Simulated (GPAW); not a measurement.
# AlAs (F-43m) in GPAW: equation of state

Aim: energy against volume of AlAs in PBE, for its equilibrium volume and stiffness.

Everything below comes from runs of GPAW 26.7.0. Logs are shortened: lines on timing, memory, paths and dates and some standing lists are left out, and cuts for length are marked. The log counts tension as positive stress, the text compression.

### 1 The crystal as given

The structure is cubic, space group F-43m (No. 216). Conventional cell: a = 5.661 Å, b = 5.661 Å, c = 5.661 Å, α = 90.00°, β = 90.00°, γ = 90.00°. Around As (site symmetry -43m) lie 4 Al at 2.45 Å. Al (site symmetry -43m) has 4 As at 2.45 Å as nearest neighbours.

### 2 Equation of state, PBE

File run.py:

```python
from ase.eos import EquationOfState
from ase.io import Trajectory, read
from ase.units import GPa
from gpaw import GPAW, PW

atoms = read('POSCAR')

traj = Trajectory('eos.traj', 'w')
volumes, energies = [], []
for x in [0.94, 0.96, 0.98, 1.0, 1.02, 1.04, 1.06]:
    a = atoms.copy()
    a.set_cell(atoms.cell * x**(1 / 3), scale_atoms=True)
    calc = GPAW(mode=PW(600),
                xc='PBE',
                kpts={'size': (8, 8, 8), 'gamma': True},
                occupations={'name': 'fermi-dirac', 'width': 0.05},
                nbands=11,
                convergence={'density': 1e-05, 'energy': 1e-05},
                maxiter=150,
                txt=f'eos-{x:.2f}.txt')
    a.calc = calc
    energies.append(a.get_potential_energy(force_consistent=True))
    volumes.append(a.get_volume())
    p = -a.get_stress()[:3].mean() / GPa
    calc.write(f'eos-{x:.2f}.gpw')
    traj.write(a)
    print(f'{x:.2f} {volumes[-1]:10.4f} A^3 {energies[-1]:14.6f} eV {p:9.3f} GPa', flush=True)

v0, e0, B = EquationOfState(volumes, energies, eos='birchmurnaghan').fit()
print(f'V0 = {v0:.4f} A^3, E0 = {e0:.6f} eV, B0 = {B / GPa:.2f} GPa')
```

File POSCAR:

```
AlAs
1.0
    0.0000000000      2.8304000000      2.8304000000
    2.8304000000      0.0000000000      2.8304000000
    2.8304000000      2.8304000000      0.0000000000
As Al
1 1
Direct
    0.7500000000      0.7500000000      0.7500000000
    0.0000000000      0.0000000000      0.0000000000
```

Potentials or basis: GPAW PAW data sets (gpaw-data 1.2.1), pw.

Started as:

```console
$ OMP_NUM_THREADS=1 python run.py
```

What it wrote:

```text
__  _  _
 | _ |_)|_||  |
 |__||  | ||/\| - 26.7.0

Input parameters:
  mode=PW(ecut=600.0),
  convergence={'density': 1e-05, 'energy': 1e-05},
  kpts=MonkhorstPack(size=(8, 8, 8), gamma=True),
  maxiter=150,
  nbands=11,
  occupations=Occupations(name='fermi-dirac', width=0.05),
  xc=XC(name='PBE')

Diagonalizing LCAO Hamiltonian
Converting LCAO to pw mode

                    As

       Al

Atoms  # Å, Bohr magnetons
|   | symbol |        x |        y |        z |    initial magnetic moments |
|---|--------|----------|----------|----------|-----------------------------|
| 0 |     As | 4.158931 | 4.158931 | 4.158931 | ( 0.0000,  0.0000,  0.0000) |
| 1 |     Al | 0.000000 | 0.000000 | 0.000000 | ( 0.0000,  0.0000,  0.0000) |

Unit cell  # Å
| periodic |        x |        y |        z |  lengths |    angles |
|----------|----------|----------|----------|----------|-----------|
|      yes | 0.000000 | 2.772621 | 2.772621 | 3.921078 | 60.000000 |
|      yes | 2.772621 | 0.000000 | 2.772621 | 3.921078 | 60.000000 |
|      yes | 2.772621 | 2.772621 | 0.000000 | 3.921078 | 60.000000 |

Number of symmetries: 24
Symmetry operations  # r_c * U_cc + t_c -> r_c
|    | kind |            matrix            |
|----|------|------------------------------|
|  0 |  E   |  1, 0, 0,  0, 1, 0,  0, 0, 1 |
|  1 |  σ   |  1, 0, 0,  0, 0, 1,  0, 1, 0 |
|  2 |  σ   |  1, 0,-1,  0, 1,-1,  0, 0,-1 |
|  3 |  C3  |  1, 0,-1,  0, 0,-1,  0, 1,-1 |
|  4 |  C3  |  1,-1, 0,  0,-1, 1,  0,-1, 0 |
|  5 |  σ   |  1,-1, 0,  0,-1, 0,  0,-1, 1 |
|  6 |  σ   |  0, 1, 0,  1, 0, 0,  0, 0, 1 |
|  7 |  C3  |  0, 1, 0,  0, 0, 1,  1, 0, 0 |
|  8 |  C2  |  0, 1,-1,  1, 0,-1,  0, 0,-1 |
|  9 |  S4  |  0, 1,-1,  0, 0,-1,  1, 0,-1 |
| 10 |  C3  |  0, 0, 1,  1, 0, 0,  0, 1, 0 |
| 11 |  σ   |  0, 0, 1,  0, 1, 0,  1, 0, 0 |
| 12 |  S4  |  0, 0,-1,  1, 0,-1,  0, 1,-1 |
| 13 |  C3  |  0, 0,-1,  0, 1,-1,  1, 0,-1 |
| 14 |  S4  |  0,-1, 1,  1,-1, 0,  0,-1, 0 |
| 15 |  C2  |  0,-1, 1,  0,-1, 0,  1,-1, 0 |
| 16 |  C3  |  0,-1, 0,  1,-1, 0,  0,-1, 1 |
| 17 |  S4  |  0,-1, 0,  0,-1, 1,  1,-1, 0 |
| 18 |  S4  | -1, 1, 0, -1, 0, 1, -1, 0, 0 |
| 19 |  C3  | -1, 1, 0, -1, 0, 0, -1, 0, 1 |
| 20 |  C3  | -1, 0, 1, -1, 1, 0, -1, 0, 0 |
| 21 |  S4  | -1, 0, 1, -1, 0, 0, -1, 1, 0 |
| 22 |  σ   | -1, 0, 0, -1, 1, 0, -1, 0, 1 |
| 23 |  C2  | -1, 0, 0, -1, 0, 1, -1, 1, 0 |

BZ-sampling:
  Number of BZ points: 512
  Number of IBZ points: 29

  Monkhorst-Pack size: [8, 8, 8]
  Monkhorst-Pack shift: [0.0625, 0.0625, 0.0625]

K-points  # in reciprocal-cell coordinates
|     |                                coordinates |     weight |
|-----|--------------------------------------------|------------|
|   0 | (  0.00000000,   0.00000000,   0.00000000) | 0.00195312 |
|   1 | (  0.12500000,   0.12500000,   0.00000000) | 0.01171875 |
|   2 | (  0.12500000,   0.12500000,   0.12500000) | 0.01562500 |
|   3 | (  0.25000000,   0.12500000,   0.12500000) | 0.02343750 |
|   4 | (  0.25000000,   0.25000000,   0.00000000) | 0.01171875 |
|   5 | (  0.25000000,   0.25000000,   0.12500000) | 0.04687500 |
|   6 | (  0.25000000,   0.25000000,   0.25000000) | 0.01562500 |
|   7 | (  0.37500000,   0.25000000,  -0.37500000) | 0.04687500 |
|   8 | (  0.37500000,   0.25000000,   0.12500000) | 0.04687500 |
|   9 | (  0.37500000,   0.25000000,   0.25000000) | 0.04687500 |
| ... |                                            |            |
|  28 | (  0.50000000,   0.50000000,   0.50000000) | 0.00781250 |

Plane wave coefficients: 1436
Cutoff: 600.0 eV

Spin-components: 1 (collinear spins)
Bands:           11
Projectors:      10
Spin-degeneracy: 2
Datatype:        complex128

Density:
  Valence electrons: 8.0
  Components: 1
  Grid points: [24 24 24]
  Charge: 0.0  # |e|

Potential:
  Grid points: [24 24 24]

species:
  As:
    name:    Arsenic
    Z:       33.0
    valence: 5
    core:    28
    charge:  0.0  # [|e|]
    compensation charges:
      type: gauss
      rc: 0.33  # [Å]
      lmax: 2
    cutoffs:
      filter: 1.87  # [Å]
      core: 2.96  # [Å]
    projectors
    | kind |    occ | energy [eV] | rcut [Å] |
    |------|--------|-------------|----------|
    |   4s |  2.000 |     -14.487 |    1.058 |
    |   4p |  3.000 |      -5.196 |    1.058 |
    |    s |        |      12.725 |    1.058 |
    |    p |        |      22.016 |    1.058 |
    |    d |        |       0.000 |    1.058 |

    Using partial waves for As as LCAO basis

  Al:
    name:    Aluminium
    Z:       13.0
    valence: 3
    core:    10
    charge:  0.0  # [|e|]
    compensation charges:
      type: gauss
      rc: 0.34  # [Å]
      lmax: 2
    cutoffs:
      filter: 1.91  # [Å]
      core: 2.36  # [Å]
    projectors
    | kind |    occ | energy [eV] | rcut [Å] |
    |------|--------|-------------|----------|
    |   3s |  2.000 |      -7.753 |    1.085 |
    |   3p |  1.000 |      -2.712 |    1.085 |
    |    s |        |      19.459 |    1.085 |
    |    p |        |      24.499 |    1.085 |
    |    d |        |       0.000 |    1.085 |

    Using partial waves for Al as LCAO basis

Reference energy: -68106.396865  # eV

eigensolver:
  PPCG
  Converge bands: occupied
  niter=2

density mixing:
  MSR1-Mixer
  Pratt-step length: 0.05
  Maximum mixing coefficient: 0.75
  Old densities: 10
  SVD Regularization: 0.005
  Good broyden scale: 1.0
  Trust region scale: 1.0
  Backstep threshold: 4.0
  History deletion threshold: 6.0
  Fourier metric: weight=20.0, sigma=0.015

occupation numbers:
  Fermi-Dirac:
    width: 0.0500  # eV

poisson solver:
  ecut: 4800.0  # eV

xc functional:
[... 9 lines left out ...]
|iter     | |      energy | eigst |  dens |
|---------|-|-------------|-------|-------|
|iter:   1| |   -9.391103 | -0.42 |       |
|iter:   2| |   -9.365834 | -2.66 | -0.82 |
|iter:   3| |   -9.255154 | -2.00 | -0.85 |
|iter:   4| |   -9.256601 | -3.37 | -1.46 |
|iter:   5| |   -9.256870 | -4.53 | -2.01 |
|iter:   6| |   -9.256876 | -6.14 | -2.80 |
|iter:   7| |   -9.256877c| -7.78c| -3.80 |
|iter:   8| |   -9.256877c| -8.62c| -4.20 |
|iter:   9| |   -9.256877c| -9.35c| -5.38c|

Converged in 9 steps
Energy contributions relative to reference atoms: (reference = -68106.396865)

Energy contributions:
  Kinetic:          26.398862
  Coulomb:         -22.924864
  Zero:             -0.019199
  External:          0.000000
  Xc:              -12.711677
  Entropy:          -0.000000
  Spinorbit:         0.000000
  ----------------------------
  Free energy:      -9.256877
  Extrapolated:     -9.256877

dipole moment: (-6.098386, -6.098386, -6.098386)  # |e|*Ang

Fermi level: 5.543
Eigenvalues  # (at kpt = [0.000, 0.000, 0.000])
| band index |      eig [eV] | occ [0-2] |
|------------|---------------|-----------|
|          0 |        -7.344 |     2.000 |
|          1 |         4.878 |     2.000 |
|          2 |         4.878 |     2.000 |
|          3 |         4.878 |     2.000 |
|          4 |         7.443 |     0.000 |
|          5 |         9.278 |     0.000 |
|          6 |         9.278 |     0.000 |
|          7 |         9.278 |     0.000 |
|          8 |        14.038 |     0.000 |
|          9 |        14.038 |     0.000 |
|         10 |        14.142 |     0.000 |

Gap: 1.316 eV
Transition (v -> c):
  (s=0, k=0, n=3, [0.00, 0.00, 0.00]) -> (s=0, k=24, n=4, [0.50, 0.50, 0.00])
Direct/indirect transitions are different
Direct gap: 2.565 eV
Transition at: (s=0, k=0, n=3, [0.00, 0.00, 0.00])

Stress tensor  # eV/Ang^3
|         x |         y |         z |
|-----------|-----------|-----------|
| -0.053079 | -0.000000 |  0.000000 |
| -0.000000 | -0.053079 |  0.000000 |
|  0.000000 |  0.000000 | -0.053079 |

# Writing to eos-0.94.gpw (mode='')
```

eos-1.00.txt:

```text
SCF iterations
|iter     | |      energy | eigst |  dens |
|---------|-|-------------|-------|-------|
|iter:   1| |   -9.477341 | -0.44 |       |
|iter:   2| |   -9.453215 | -2.65 | -0.83 |
|iter:   3| |   -9.350232 | -2.06 | -0.86 |
|iter:   4| |   -9.351282 | -3.49 | -1.47 |
|iter:   5| |   -9.351438 | -4.56 | -2.02 |
[... 40 lines left out ...]
  (s=0, k=0, n=3, [0.00, 0.00, 0.00]) -> (s=0, k=24, n=4, [0.50, 0.50, 0.00])
Direct/indirect transitions are different
Direct gap: 2.064 eV
Transition at: (s=0, k=0, n=3, [0.00, 0.00, 0.00])

Stress tensor  # eV/Ang^3
|         x |         y |         z |
|-----------|-----------|-----------|
| -0.018148 | -0.000000 |  0.000000 |
| -0.000000 | -0.018148 |  0.000000 |
|  0.000000 |  0.000000 | -0.018148 |

# Writing to eos-1.00.gpw (mode='')
```

Run time: 54 s. Hardware: 1 thread of Arm Neoverse V2, shared host; peak memory 0.22 GiB.

Results:

| Item | Value |
| --- | --- |
| Equilibrium volume | 23.59 Å³/atom |
| Bulk modulus | 67 GPa |
| Pressure derivative of the bulk modulus | 4.3 |

Energy against volume, from the lowest point:
```tsv
volume (Å³/atom)	energy (meV/atom)
21.314	55.34
21.768	34.22
22.221	18.63
22.675	8.05
23.128	1.99
23.582	0.00
24.035	1.69
```
